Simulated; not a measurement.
**TiPt: LAPW beside PAW**

The same cell of TiPt is computed with full-potential LAPW, frozen-core PAW and all-electron PAW on datasets made for the crystal, to set the results side by side.

Computed with an electronic-structure code (DFT PBE, scalar-relativistic, unless a step's input says otherwise).

**1. The system as given**

Symmetry: Pm-3m, No. 221, cubic system. Conventional cell: a = 3.192 Å, b = 3.192 Å, c = 3.192 Å, α = 90.00°, β = 90.00°, γ = 90.00°. Around Ti (site symmetry m-3m) lie 8 Pt at 2.76 Å. Pt (site symmetry m-3m) is surrounded by 8 Ti at 2.76 Å.

Structure file:

```
Ti Pt
1.0
     3.19200    0.00000    0.00000
     0.00000    3.19200    0.00000
     0.00000    0.00000    3.19200
Ti Pt
1 1
Direct
  0.50000 0.50000 0.50000
  0.00000 0.00000 0.00000
```

The structure is an experimental refinement, used without relaxation.

Atoms are numbered in the order of the input: Ti1, Pt2.

**2. Full-potential LAPW**

input.yaml reads:

```yaml
crystal:
  lattice:
    - [3.192, 0.0, 0.0]
    - [0.0, 3.192, 0.0]
    - [0.0, 0.0, 3.192]
  atoms:
    - { symbol: Ti, position: [0.5, 0.5, 0.5] }
    - { symbol: Pt, position: [0.0, 0.0, 0.0] }
kpoints:
  mp_grid: { grid: [10, 10, 10] }
  band_path:
    path:
      - [0.0, 0.0, 0.0]
      - [0.0, 0.5, 0.0]
      - [0.5, 0.5, 0.0]
      - [0.0, 0.0, 0.0]
      - [0.5, 0.5, 0.5]
      - [0.0, 0.5, 0.0]
      - [0.5, 0.5, 0.5]
      - [0.5, 0.5, 0.0]
    npoints: 8
scf:
  occupations: { method: fermi_dirac, width: 0.05 }
hamiltonian:
  xc: pbe
  pseudopotentials: { kind: all_electron, lapw: { basis_error: 0.0005 } }
output:
  forces: true
  stress: true
  eigenvalues: true
  populations: true
  dos: { projected: true, de: 0.2, e_range: [-14, 8] }
```

On the command line:

```
$ dft run input.yaml --threads 1 --pin off --max-ram 2048MiB --backend cpu --events-out ev --progress --plain --runs-dir out
```

The log of the run:

```text
Ti: projections on atomic orbitals take those of the free atom 1s2 2s2 2p6 3s2 3p6 3d2 4s2, of charge +0.00 (hamiltonian.pseudopotentials.projection_atoms)
Pt: projections on atomic orbitals take those of the free atom 1s2 2s2 2p6 3s2 3p6 3d10 4s2 4p6 4d10 4f14 5s2 5p6 5d9 6s1, of charge +0.00 (hamiltonian.pseudopotentials.projection_atoms)
LAPW: plane waves up to 8.480 Å⁻¹, error target 5.0e-4 eV per atom; small_component_spin mean_spin; Ti in spheres of 1.343 Å, 12 of its electrons in bands, Dirac shells []; Pt in spheres of 1.421 Å, 42 of its electrons in bands, Dirac shells []
Engine: dft
Pseudopotentials: kind: all_electron
Pseudopotential: Ti, LAPW, valence charge 12, Koelling and Harmon's equation, gaussian nucleus
Pseudopotential: Pt, LAPW, valence charge 42, Koelling and Harmon's equation, gaussian nucleus
Functional definition: PBE
  parameter kappa = 0.804
  parameter beta = 0.06672455060314922
  exchange = pbe_x(kappa = kappa, mu = beta*pi^2/3)
  correlation = pbe_c(beta = beta)
Crystal: 2 atoms, lattice volume = 32.523 Å³
Basis set: ecut = 273.9771369037263 eV, 341 PW (Γ), exchange–correlation at level 2
Bands: 33, of which v1, the nominal top of the filled ones, is band 27 counted from 1 (26 counted from 0)
Symmetry: 48 space group operations
Space group: Pm-3m (ITA 221), of the structure as read, at distance tolerance 3.2e-5 Å
k-points: 56 of 1000
Non-local potential: Ti, projectors of the file, none
Non-local potential: Pt, projectors of the file, none
Initial density: superposition of atomic densities (chi_scale 0.1, normalization cell, long waves kept (reshape's long-wave potential 0.00 eV rms))
Initial wavefunctions: plane waves of lowest kinetic energy (no species holds an atomic orbital)
Functional: x = pbe(κ = 0.804, μ = 0.2195149727645171), c = pbe(β = 0.06672455060314922)
iter 1 solved again at ethr=1.52e-3 eV; its pass at ethr=1.00e-1 eV (dr2=8.23e-1 eV) is discarded
SCF iter   1: F=—  HF=-524193.174301 eV  |F-HF|=—  |Δ(HF+E_count)|=         —  Δρ=4.56e-2  dr2=8.24e-1  ethr=1.52e-3  ⟨swp⟩=2.0  Hψ=11938  notcnv=0
preconditioner: auto → Kerker (q_TF=auto, 2.969 Å⁻¹)  [metal: Δε(μ)=0.043 eV  Ē_g=6.310 eV  σ=0.050 eV  W_gap=0.21  n_scr=18 (ndim 8)  ℏωp=24.4 eV  f_vac=0.000  D(μ)=3.42/eV (n_scr^D=32)]
SCF iter   2: F=—  HF=-524193.277982 eV  |F-HF|=—  |Δ(HF+E_count)|=   1.04e-1  Δρ=5.41e-2  dr2=1.79e0  ethr=1.52e-3  ⟨swp⟩=2.7  Hψ=5570  notcnv=0
iter 3 solved again at ethr=7.51e-5 eV; its pass at ethr=1.52e-3 eV (dr2=4.05e-2 eV) is discarded
SCF iter   3: F=—  HF=-524192.243112 eV  |F-HF|=—  |Δ(HF+E_count)|=    1.03e0  Δρ=1.10e-2  dr2=4.05e-2  ethr=7.51e-5  ⟨swp⟩=2.0  Hψ=9352  notcnv=0
SCF iter   4: F=—  HF=-524192.231999 eV  |F-HF|=—  |Δ(HF+E_count)|=         —  Δρ=5.84e-3  dr2=9.85e-3  ethr=7.50e-5  ⟨swp⟩=2.0  Hψ=5494  notcnv=0
the basis was enlarged: its passes take 208.4 KiB over the memory plan, 1 of 1 planned eigensolver slots
SCF iter   5: F=—  HF=-524192.233245 eV  |F-HF|=—  |Δ(HF+E_count)|=   1.25e-3  Δρ=3.45e-3  dr2=6.81e-3  ethr=1.82e-5  ⟨swp⟩=2.0  Hψ=5493  notcnv=0
SCF iter   6: F=—  HF=-524192.232763 eV  |F-HF|=—  |Δ(HF+E_count)|=   4.82e-4  Δρ=1.46e-3  dr2=1.06e-3  ethr=1.26e-5  ⟨swp⟩=2.0  Hψ=5422  notcnv=0
SCF iter   7: F=—  HF=-524192.232446 eV  |F-HF|=—  |Δ(HF+E_count)|=   3.17e-4  Δρ=9.16e-4  dr2=4.48e-4  ethr=1.96e-6  ⟨swp⟩=2.0  Hψ=5495  notcnv=0
SCF iter   8: F=—  HF=-524192.232168 eV  |F-HF|=—  |Δ(HF+E_count)|=   2.78e-4  Δρ=2.11e-4  dr2=1.78e-5  ethr=8.29e-7  ⟨swp⟩=2.0  Hψ=5493  notcnv=0
SCF iter   9: F=—  HF=-524192.232160 eV  |F-HF|=—  |Δ(HF+E_count)|=   7.94e-6  Δρ=6.01e-5  dr2=2.02e-6  ethr=3.30e-8  ⟨swp⟩=2.0  Hψ=5493  notcnv=0
SCF iter  10: F=-524192.232160 eV  HF=-524192.232160 eV  |F-HF|=8.15e-10  |Δ(HF+E_count)|=   3.94e-7  Δρ=9.51e-6  dr2=2.15e-8  ethr=3.75e-9  ⟨swp⟩=2.0  Hψ=5493  notcnv=0
SCF 1 converged in 10 iterations: F = -524192.232160 eV  dr2 = 2.15e-8
NSCF: frozen V_eff on 57 k-points
SCF converged after 10 iterations
Free energy (F): -524192.232160 eV
Harris-Foulkes:  -524192.232160 eV  (|F-HF|=8.15e-10)
Internal energy: -524192.211276 eV  (E = F + TS)
E sigma→0 (E₀):  -524192.221718 eV
Entropy (-TS):   -0.020884 eV (-10.442 meV/atom)
Fermi energy:    21.107304 eV
--- Per-component energies (eV) ---
  E_band       = -3720.452650
  E_kinetic    = 592348.024982
  E_xc         = -10841.603449
  E_electrostatic = -1105698.632809  (all electrons and nuclei)
  E_smearing   = -0.020884  (= −TS)
  E_closure    = 0.000000  (closes the sum)
  E_atoms      = -524177.838881  (free atoms, spherical and without spin; not in F)
  Σ components = -524192.232160   (vs F -524192.232160, Δ=0.00e0)
  Basis errors (estimates in eV, not in F): energy 1.0e-4 per atom: plane waves 8.3e-5 (4.3e-5 summed), levels above the bands 6.0e-64, relativity 1.7e-8, radial functions 2.1e-5, core shells 2.2e-7; eigenvalues (radial functions only) 8.2e-7; not estimated: angular momenta, meshes, grids; target (lapw.basis_error) 5.0e-4; muffin-tin radii Ti 1.343 Å, Pt 1.421 Å
--- Forces (eV/Å), atoms counted from 1 ---
  atom   1  Ti    -0.00000000     0.00000000     0.00000000
  atom   2  Pt     0.00000000    -0.00000000    -0.00000000
  max |Σ_I F_I| component: 1.83e-29 eV/Å
--- Stress (GPa, compression-positive) ---
       -1.953863       0.000000       0.000000
        0.000000      -1.953863       0.000000
        0.000000       0.000000      -1.953863
  P = ⅓ Tr σ = -1.9539 GPa (-19.539 kbar)
--- Band table (eV; the first three rows and the last of 56) ---
  k-point 0: bands = ["-282.4410", "-282.4410", "-282.4410", "-282.4248", "-282.4248", "-77.6284", "-46.1823", "-46.1703", "-46.1703", "-46.1703", "-46.1608", "-46.1608", "-46.1608", "-36.5268", "-31.8216", "-31.8216", "-31.8216", "-12.6873", "-12.6873", "-12.6873", "12.5234", "15.5807", "15.5807", "18.1769", "18.1769", "18.1769", "21.7425", "21.7425", "23.2946", "23.2946", "23.2946", "28.5552", "28.5552"]
  k-point 1: bands = ["-282.4410", "-282.4410", "-282.4410", "-282.4248", "-282.4248", "-77.6283", "-46.1823", "-46.1703", "-46.1702", "-46.1702", "-46.1608", "-46.1608", "-46.1608", "-36.5260", "-31.8257", "-31.8212", "-31.8212", "-12.7027", "-12.6867", "-12.6867", "12.7112", "15.6543", "15.7009", "18.1363", "18.1363", "18.2218", "21.6064", "21.7866", "23.0025", "23.0025", "23.2197", "27.7179", "29.0863"]
  k-point 2: bands = ["-282.4410", "-282.4410", "-282.4410", "-282.4248", "-282.4248", "-77.6280", "-46.1823", "-46.1703", "-46.1702", "-46.1702", "-46.1609", "-46.1608", "-46.1608", "-36.5237", "-31.8365", "-31.8200", "-31.8200", "-12.7428", "-12.6852", "-12.6852", "13.2457", "15.8623", "16.0346", "18.0326", "18.0326", "18.3454", "21.2367", "21.8579", "22.3917", "22.3917", "23.0181", "26.0345", "30.4030"]
  k-point 55: bands = ["-282.4410", "-282.4410", "-282.4410", "-282.4248", "-282.4248", "-77.6247", "-46.1824", "-46.1701", "-46.1701", "-46.1701", "-46.1610", "-46.1610", "-46.1610", "-36.4880", "-31.8621", "-31.8621", "-31.8621", "-12.8118", "-12.8118", "-12.8118", "16.4449", "16.4449", "16.4449", "19.1884", "19.1884", "19.1884", "19.7209", "19.7209", "23.2833", "23.2833", "25.0013", "29.2403", "29.2403"]
--- Löwdin populations: 2 sites ---
  site symbol       q [e]
     0     Ti     21.7026
     1     Pt     78.0070
  spilling = 0.002904 (of n_electrons = 100.000000)
```

It took 18 s on 1 thread, shared host.

Read from it: pressure -1.95 GPa; no gap.

Levels at the path's labelled points, in eV from the Fermi level:

```csv
point,band 24,band 25,band 26,band 27,band 28,band 29,band 30
Γ,-2.93,-2.93,-2.93,0.64,0.64,2.19,2.19
X,-3.33,-3.33,-2.38,-1.00,-0.69,0.17,0.17
M,-4.11,-1.45,-0.84,0.06,0.06,1.02,2.12
Γ,-2.93,-2.93,-2.93,0.64,0.64,2.19,2.19
R,-1.92,-1.92,-1.92,-1.39,-1.39,2.18,2.18
X,-3.33,-3.33,-2.38,-1.00,-0.69,0.17,0.17
R,-1.92,-1.92,-1.92,-1.39,-1.39,2.18,2.18
M,-4.11,-1.45,-0.84,0.06,0.06,1.02,2.12
```

States per cell, counted by energy window (eV from the Fermi level, on a grid of 0.20 eV):

```
from  to  total  Pt 5d  Ti 3d  Pt 6s  Ti 4s
  -9  -8   0.03   0.00   0.00   0.01   0.01
  -8  -7   0.18   0.00   0.00   0.08   0.08
  -7  -6   0.40   0.05   0.02   0.19   0.13
  -6  -5   1.55   0.80   0.23   0.35   0.15
  -5  -4   3.41   2.69   0.45   0.08   0.14
  -4  -3   3.93   3.21   0.52   0.11   0.04
  -3  -2   1.88   1.28   0.32   0.08   0.12
  -2  -1   0.63   0.22   0.24   0.04   0.08
  -1   0   1.70   0.59   0.83   0.10   0.08
   0   1   3.91   0.57   3.03   0.08   0.05
   1   2   2.41   0.23   2.09   0.03   0.03
   2   3   1.79   0.18   1.42   0.04   0.08
   3   4   0.89   0.05   0.38   0.09   0.17
   4   5   0.70   0.03   0.17   0.15   0.10
```

**3. Frozen-core PAW**

Changes to input.yaml since step 2:

```diff
@@ -25,3 +25,3 @@
   xc: pbe
-  pseudopotentials: { kind: all_electron, lapw: { basis_error: 0.0005 } }
+  pseudopotentials: { kind: paw }
 output:
@@ -30,3 +30,5 @@
   eigenvalues: true
+  efg: { contact_densities: true }
   populations: true
+  bader: true
   dos: { projected: true, de: 0.2, e_range: [-14, 8] }
```

On the command line:

```
$ dft run input.yaml --threads 1 --pin off --max-ram 2048MiB --backend cpu --events-out ev --progress --plain --runs-dir out
```

The log of the run:

```text
Pt: output.efg is read without spin–orbit coupling, which moves field gradients at and beside such atoms by some per cent and up to a factor of two; PAW files take it under magnetization.noncollinear and magnetization.spin_orbit
Engine: dft
Pseudopotentials: kind: paw
Pseudopotential: Ti, paw, valence charge 12, recommended cutoff 420 eV (normal)
Pseudopotential: Pt, paw, valence charge 18, recommended cutoff 420 eV (normal)
Functional definition: PBE
  parameter kappa = 0.804
  parameter beta = 0.06672455060314922
  exchange = pbe_x(kappa = kappa, mu = beta*pi^2/3)
  correlation = pbe_c(beta = beta)
Crystal: 2 atoms, lattice volume = 32.523 Å³
Basis set: ecut = 420 eV, 619 PW (Γ), exchange–correlation on 48×48×48 points (8 copies of the dense FFT grid, shifted against one another)
Bands: 19, of which v1, the nominal top of the filled ones, is band 15 counted from 1 (14 counted from 0)
Symmetry: 48 space group operations
Space group: Pm-3m (ITA 221), of the structure as read, at distance tolerance 3.2e-5 Å
k-points: 56 of 1000
Non-local potential: Ti, projectors of the file, l = 0: 3, l = 1: 2, l = 2: 3, l = 3: 1
Non-local potential: Pt, projectors of the file, l = 0: 3, l = 1: 2, l = 2: 2, l = 3: 1
PAW form: soft (Blöchl's): semilocal exchange-correlation on the pseudo side does not see the compensation charge
PAW one-centre angular grid: Ti, 590 points (default); XC on 64 Gauss nodes
PAW one-centre angular grid: Pt, 590 points (default); XC on 64 Gauss nodes
Initial density: superposition of atomic densities (neutral atoms: chi_scale 0, normalization atom), corrected by the library's trained network
Initial wavefunctions: pseudopotential atomic-orbital guess
Functional: x = pbe(κ = 0.804, μ = 0.2195149727645171), c = pbe(β = 0.06672455060314922)
SCF iter   1: F=—  HF=-15024.260599 eV  |F-HF|=—  |Δ(HF+E_count)|=         —  Δρ=4.96e-3  dr2=7.45e-3  ethr=1.77e-3  ⟨swp⟩=4.3  Hψ=4174  notcnv=0
preconditioner: auto → none  [metal: Δε(μ)=0.021 eV  Ē_g=4.840 eV  σ=0.050 eV  W_gap=0.10  n_scr=6 (ndim 8)  ℏωp=24.4 eV  f_vac=0.000  D(μ)=2.37/eV (n_scr^D=26)  sad-step TF]
SCF iter   2: F=—  HF=-15024.260667 eV  |F-HF|=—  |Δ(HF+E_count)|=   6.76e-5  Δρ=3.03e-3  dr2=3.56e-3  ethr=2.48e-5  ⟨swp⟩=2.0  Hψ=1847  notcnv=0
SCF iter   3: F=—  HF=-15024.260218 eV  |F-HF|=—  |Δ(HF+E_count)|=   4.48e-4  Δρ=6.14e-4  dr2=1.20e-4  ethr=1.19e-5  ⟨swp⟩=1.7  Hψ=1179  notcnv=0
SCF iter   4: F=—  HF=-15024.260186 eV  |F-HF|=—  |Δ(HF+E_count)|=   3.22e-5  Δρ=1.38e-4  dr2=2.91e-6  ethr=4.00e-7  ⟨swp⟩=3.0  Hψ=2135  notcnv=0
SCF iter   5: F=—  HF=-15024.260165 eV  |F-HF|=—  |Δ(HF+E_count)|=   2.13e-5  Δρ=2.21e-5  dr2=8.87e-8  ethr=9.71e-9  ⟨swp⟩=2.3  Hψ=1515  notcnv=0
SCF iter   6: F=-15024.260165 eV  HF=-15024.260165 eV  |F-HF|=1.67e-10  |Δ(HF+E_count)|=   1.68e-8  Δρ=1.73e-6  dr2=5.69e-10  ethr=2.96e-10  ⟨swp⟩=2.4  Hψ=3648  notcnv=0
the search or the solves at the SCF's close seem to have found levels that the self-consistency loop had missed (the run counts 1). By its estimate they hold under 1e-12 electrons; where the run keeps them, the occupations were computed again with them
SCF 1 converged in 6 iterations: F = -15024.260165 eV  dr2 = 5.69e-10
NSCF: frozen V_eff on 57 k-points
SCF converged after 6 iterations
Free energy (F): -15024.260165 eV
Harris-Foulkes:  -15024.260165 eV  (|F-HF|=1.67e-10)
Internal energy: -15024.239297 eV  (E = F + TS)
E sigma→0 (E₀):  -15024.249731 eV
Entropy (-TS):   -0.020868 eV (-10.434 meV/atom)
Fermi energy:    18.340387 eV
--- Per-component energies (eV) ---
  E_band       = -332.785376
  E_kinetic    = 909.378936
  E_local      = -2440.618837  (includes V_loc(G=0)·N_el)
  E_nonlocal   = 205.794280
  E_hartree    = 938.869275
  E_xc         = -360.172265
  E_vxc        = -425.962321  (∫ρ·V_xc dr)
  E_paw        = -10500.986482  (= ΣΔE_a)
  E_vpaw       = -459.116546  (= ΣTr[D̂ρ^β])
  E_aug_tail   = 0.000321  (compensation charges beyond the density's cutoff)
  E_ewald      = -3776.504524
  E_smearing   = -0.020868  (= −TS)
  E_closure    = -0.000000  (closes the sum)
  Σ components = -15024.260165   (vs F -15024.260165, Δ=0.00e0)
--- Forces (eV/Å), atoms counted from 1 ---
  atom   1  Ti     0.00000000    -0.00000000    -0.00000000
  atom   2  Pt    -0.00000000    -0.00000000    -0.00000000
  max |Σ_I F_I| component: 1.41e-29 eV/Å
--- Stress (GPa, compression-positive) ---
       -1.936879       0.000000       0.000000
        0.000000      -1.936879       0.000000
        0.000000       0.000000      -1.936879
  P = ⅓ Tr σ = -1.9369 GPa (-19.369 kbar)
--- PAW observables at the nuclei: V_zz in 10²¹ V/m², potentials from the cell's mean, atoms counted from 1 ---
  atom   1  Ti V_zz =    +0.000000   η = 0.0000   by run symmetry: forbidden
            electrostatic potential = -2537.603081 V   contact ρ = 56787.718312 e/Å³
  atom   2  Pt V_zz =    -0.000000   η = 0.0000   by run symmetry: forbidden
            electrostatic potential = -16121.158672 V   contact ρ = 12084715.326224 e/Å³
--- Band table (eV; the first three rows and the last of 56) ---
  k-point 0: bands = ["-80.3989", "-39.2920", "-34.5940", "-34.5940", "-34.5940", "-15.4517", "-15.4517", "-15.4517", "9.7571", "12.8139", "12.8139", "15.4086", "15.4086", "15.4086", "18.9748", "18.9748", "20.5274", "20.5274", "20.5274"]
  k-point 1: bands = ["-80.3987", "-39.2911", "-34.5981", "-34.5935", "-34.5935", "-15.4671", "-15.4511", "-15.4511", "9.9450", "12.8875", "12.9341", "15.3680", "15.3680", "15.4535", "18.8388", "19.0190", "20.2354", "20.2354", "20.4525"]
  k-point 2: bands = ["-80.3984", "-39.2888", "-34.6089", "-34.5924", "-34.5924", "-15.5072", "-15.4496", "-15.4496", "10.4799", "13.0955", "13.2677", "15.2646", "15.2646", "15.5772", "18.4696", "19.0904", "19.6249", "19.6249", "20.2512"]
  k-point 55: bands = ["-80.3951", "-39.2531", "-34.6343", "-34.6343", "-34.6343", "-15.5761", "-15.5761", "-15.5761", "13.6780", "13.6780", "13.6780", "16.4218", "16.4218", "16.4218", "16.9525", "16.9525", "20.5169", "20.5169", "22.2364"]
--- Löwdin populations: 2 sites ---
  site symbol       q [e]
     0     Ti     11.7001
     1     Pt     17.9900
  spilling = 0.010333 (of n_electrons = 30.000000)
--- Bader charges: 2 sites ---
  site symbol  charge [e]  shift [e]
     0     Ti      1.4646     0.0038
     1     Pt     -1.4646     0.0038
  estimated error of the sums over rays = 2.8e-4 e
```

It took 14 s on 1 thread, shared host.

Read from it: pressure -1.94 GPa; no gap.

| atom | Bader charge (e) | basin volume (Å³) |
| --- | --- | --- |
| Ti1 | +1.46 | 10.02 |
| Pt2 | -1.46 | 22.50 |

**4. All-electron PAW on datasets made for the crystal**

Changes to input.yaml since step 3:

```diff
@@ -25,3 +25,3 @@
   xc: pbe
-  pseudopotentials: { kind: paw }
+  pseudopotentials: { kind: all_electron, datasets: crystal }
 output:
@@ -31,4 +31 @@
   efg: { contact_densities: true }
-  populations: true
-  bader: true
-  dos: { projected: true, de: 0.2, e_range: [-14, 8] }
```

On the command line:

```
$ dft run input.yaml --threads 1 --pin off --max-ram 2048MiB --backend cpu --events-out ev --progress --plain --runs-dir out
```

The log of the run, shortened:

```text
[...]
band count auto-derived: 13 (N_el = 14.0; filled up to band 7; 11 by the electrons, moments and atoms)
Pt: output.efg is read without spin–orbit coupling, which moves field gradients at and beside such atoms by some per cent and up to a factor of two; PAW files take it under magnetization.noncollinear and magnetization.spin_orbit
[...]
Pseudopotentials: kind: all_electron
Pseudopotential: Ti, paw, valence charge 12, recommended cutoff 260 eV (normal), Koelling and Harmon's equation, gaussian nucleus
Pseudopotential: Pt, paw, valence charge 18, recommended cutoff 260 eV (normal), Koelling and Harmon's equation, gaussian nucleus
Functional definition: PBE
[...]
Crystal: 2 atoms, lattice volume = 32.523 Å³
Basis set: ecut = 260 eV, 305 PW (Γ), exchange–correlation on 36×36×36 points (8 copies of the dense FFT grid, shifted against one another)
[...]
  atom   1  Ti    -0.00000000     0.00000000     0.00000000
  atom   2  Pt    -0.00000000     0.00000000    -0.00000000
[...]
--- Stress (GPa, compression-positive) ---
       -1.950118       0.000000       0.000000
       -0.000000      -1.950118       0.000000
        0.000000       0.000000      -1.950118
  P = ⅓ Tr σ = -1.9501 GPa (-19.501 kbar)
  It holds what live shells' own plane waves past their cutoff add
--- PAW observables at the nuclei: V_zz in 10²¹ V/m², potentials from the cell's mean, atoms counted from 1 ---
  atom   1  Ti V_zz =    -0.000000   η = 0.0000   by run symmetry: forbidden
            electrostatic potential = -2537.497534 V   contact ρ = 56835.142530 e/Å³
  atom   2  Pt V_zz =    -0.000000   η = 0.0000   by run symmetry: forbidden
            electrostatic potential = -16121.243388 V   contact ρ = 12077784.528563 e/Å³
--- Band table (eV; the first three rows and the last of 56) ---
  k-point 0: bands = ["12.5233", "15.5806", "15.5806", "18.1769", "18.1769", "18.1769", "21.7424", "21.7424", "23.2945", "23.2945", "23.2945"]
[...]
```

Run time: 13 s. Hardware: 1 thread, shared host.

Read from it: pressure -1.95 GPa; no gap.

```csv
atom,contact density (e/Å³)
Ti1,56835.14
Pt2,1.207778e+07
```

**5. The methods compared**

```
          method  pressure (GPa)  SCF cycles, all passes
            LAPW           -1.95                      10
             PAW           -1.94                       6
crystal datasets           -1.95                       9
```

**6. Outcome**

| quantity | value |
| --- | --- |
| pressure | LAPW -1.95, PAW -1.94, crystal datasets -1.95 GPa |
| gap (LAPW) | none |
| Bader charges (PAW) | Ti1 +1.46, Pt2 -1.46 e |

At this geometry the cell is under tension of 2.0 GPa, so it would shrink if let go. There is no gap at this level; the crystal is a metal here. Ti 3d carries the largest share, 73 %, of the projected states within 0.3 eV of the Fermi level. The projection holds only the free atom's occupied shells (Ti 4s, Ti 3d, Pt 6s, Pt 5d in this range). PAW lies +0.02 GPa from LAPW in pressure. Spin-orbit coupling is left out, though the cell holds Pt; in elements this heavy it can shift bands and gaps by tenths of an eV.
